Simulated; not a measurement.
A run of the program:

input.yaml

```yaml
crystal:
  lattice:
    - [4.0557218394, 0.0, 0.0]
    - [2.0103045806, 5.9866617049, 0.0]
    - [2.0213045388, 2.0893196188, 5.616871013]
  atoms:
    - { symbol: Cu, position: [0.10904642, 0.22745456, 0.55437464] }
    - { symbol: Cu, position: [0.89095358, 0.77254544, 0.44562536] }
    - { symbol: Cu, position: [0.26030279, 0.75849304, 0.72416837] }
    - { symbol: Cu, position: [0.73969721, 0.24150696, 0.27583163] }
    - { symbol: Cu, position: [0.0, 0.0, 0.0] }
    - { symbol: Al, position: [0.37683209, 0.00622908, 0.23940829] }
    - { symbol: Al, position: [0.62316791, 0.99377092, 0.76059171] }
    - { symbol: Al, position: [0.15485029, 0.53951644, 0.15042259] }
    - { symbol: Al, position: [0.84514971, 0.46048356, 0.84957741] }
    - { symbol: Al, position: [0.5, 0.5, 0.5] }
kpoints:
  mp_grid: { grid: [6, 4, 4] }
scf:
  occupations: { method: fermi_dirac, width: 0.05 }
hamiltonian:
  xc: pbesol
  pseudopotentials: { kind: all_electron, lapw: { basis_error: 0.002 } }
output:
  forces: true
  stress: true
relax:
  f_tol: 0.005
  max_steps: 60
  cell: {}
```

Potentials or basis: all-electron LAPW, scalar-relativistic.

Command:

```console
$ dft run input.yaml --threads 8 --pin off --max-ram 24576MiB --backend cpu --events-out ev --progress --plain --runs-dir out
```

Hardware: 8 threads of Intel(R) Xeon(R) Processor @ 2.50GHz (Skylake/Cascade Lake), with other jobs on the host.

Q: How long does it take, and how much memory?

A: Wall time 2.7 min on 8 threads of Intel(R) Xeon(R) Processor @ 2.50GHz (Skylake/Cascade Lake), on a shared host, peak memory 1.9 GiB. Counts: scf iterations 34, plane waves 1575, k points 52, bands 90, ion steps 4.
